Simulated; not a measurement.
**SCF convergence of InP3 against the length of the Broyden history**

Theory: DFT PBE, scalar-relativistic, plane waves, PAW.

```yaml
crystal:
  lattice:
    - [3.72450, 2.15034, 3.29500]
    - [-3.72450, 2.15034, 3.29500]
    - [0.00000, -4.30068, 3.29500]
  atoms:
    - { symbol: In, position: [0.27550, 0.27550, 0.27550] }
    - { symbol: In, position: [0.72450, 0.72450, 0.72450] }
    - { symbol: P, position: [0.79630, 0.24140, 0.79630] }
    - { symbol: P, position: [0.79630, 0.79630, 0.24140] }
    - { symbol: P, position: [0.24140, 0.79630, 0.79630] }
    - { symbol: P, position: [0.20370, 0.75860, 0.20370] }
    - { symbol: P, position: [0.75860, 0.20370, 0.20370] }
    - { symbol: P, position: [0.20370, 0.20370, 0.75860] }
```

```
plane-wave cutoff : 420 eV
Γ-centred k-mesh  : 6×6×6
occupation rule   : Gaussian smearing, 0.1 eV
spin treatment    : unpolarised
```

Each run starts from superposed atomic densities and uses Broyden mixing with its automatic preconditioner, at most 120 iterations and the default threshold on the density residual; only the length of the Broyden history differs.

| length of the Broyden history | iterations | converged | density residual (eV) at iterations 1, 3, 5 |
| --- | --- | --- | --- |
| 1 | 14 | yes | 3 0.02 0.0015 |
| 2 | 12 | yes | 3 0.02 0.0013 |
| 3 | 11 | yes | 3 0.02 0.001 |
| 8 | 11 | yes | 3 0.02 0.001 |

Cost: 4 runs of about 2.5 core-minutes in all, on AMD EPYC (Zen 3) (shared hosts).